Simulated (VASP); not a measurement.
Here is a VASP 6.6.1 calculation.

File INCAR:

```
SYSTEM = CdSnAs2
PREC     = Accurate       ! precision mode
ENCUT    = 520            ! plane-wave cutoff, eV
EDIFF    = 1E-6           ! SCF threshold, eV
ISMEAR   = 0              ! smearing method
SIGMA    = 0.03           ! smearing width, eV
LREAL    = .False.        ! projectors in reciprocal space
LASPH    = .True.         ! aspherical terms in the spheres
NELM     = 80             ! most SCF steps
ALGO     = Normal         ! electronic algorithm
ISIF     = 2              ! what is computed and relaxed
LWAVE    = .False.        ! write WAVECAR
LCHARG   = .False.        ! write CHGCAR
GGA      = PE             ! functional
NBANDS   = 46             ! bands
ICORELEVEL= 1            
KPAR     = 2
```

File KPOINTS:

```
Automatic mesh
0
Gamma
  8 8 8
  0 0 0
```

POSCAR

```
CdSnAs2                                 
1.0
   -3.1095658139      3.1095658139      6.0990978748
    3.1095658139     -3.1095658139      6.0990978748
    3.1095658139      3.1095658139     -6.0990978748
  Cd              Sn              As            
     2     2     4
Direct
     0.0000000000000000    0.0000000000000000    0.0000000000000000
     0.7500000000000000    0.2500000000000000    0.5000000000000000
     0.2500000000000000    0.7500000000000000    0.5000000000000000
     0.5000000000000000    0.5000000000000000    0.0000000000000000
     0.6215961674753601    0.6250000000000000    0.4965961674753601
     0.3750000000000000    0.8715961674753601    0.9965961674753601
     0.1284038325246399    0.1250000000000000    0.5034038325246399
     0.8750000000000000    0.3784038325246399    0.0034038325246399
```

The input KPOINTS_OPT:

```
explicit points
228
Reciprocal
 0.0000000000  0.0000000000  0.0000000000 1
 0.0000000000  0.0000000000  0.0263157895 1
 0.0000000000  0.0000000000  0.0526315789 1
 0.0000000000  0.0000000000  0.0789473684 1
 0.0000000000  0.0000000000  0.1052631579 1
 0.0000000000  0.0000000000  0.1315789474 1
[... 220 lines left out ...]
-0.1302407459  0.1302407459  0.5000000000 1
 0.5000000000  0.5000000000 -0.1302407459 1
```

Potentials or basis: VASP PAW PBE potentials, release 64 (Cd, Sn_d, As).

Launch:

```bash
$ cat potpaw_PBE.64/Cd/POTCAR potpaw_PBE.64/Sn_d/POTCAR potpaw_PBE.64/As/POTCAR > POTCAR
$ mpirun -np 2 vasp_std > vasp.out
```

(1) What does it give for the band gap along the path?

(2) Estimate the pressure.

(3) What does it give for the band gap on the k mesh?

Results:

(1) 0.02 eV, direct.

(2) 0.0 GPa.

(3) 0.10 eV, indirect (least direct gap 0.11 eV).

Caveat: spin-orbit coupling is left out, which moves the levels of the heavy elements; the mesh misses the band edges, which the band path finds closer together.

**What was measured.**

From a printed reference work, data compilation, original work of 1975, for a bulk crystal of CdSnAs2 at 77 K: band gap 0.278 eV (direct).

Against the measured gap of CdSnAs2, 0.278 eV (direct; 77 K; a printed reference work, data compilation, original work of 1975), the calculated 0.02 eV is off by -0.26 eV. 2 values of this kind are on record (0.26 to 0.278 eV); this one was drawn at random. Spin-orbit coupling on As, Cd, Sn is left out. The value is that of PBE, without temperature or zero-point motion. Semilocal functionals fall short of measured gaps as a rule. The cell is a database's relaxed one, not the measured one, which moves gaps too.

Run time: the PBE band structure behind this (8 atoms in its input) needed 16 min on 2 MPI ranks of Intel Xeon 6975P-C (Granite Rapids). The host was shared, so the time is rough.
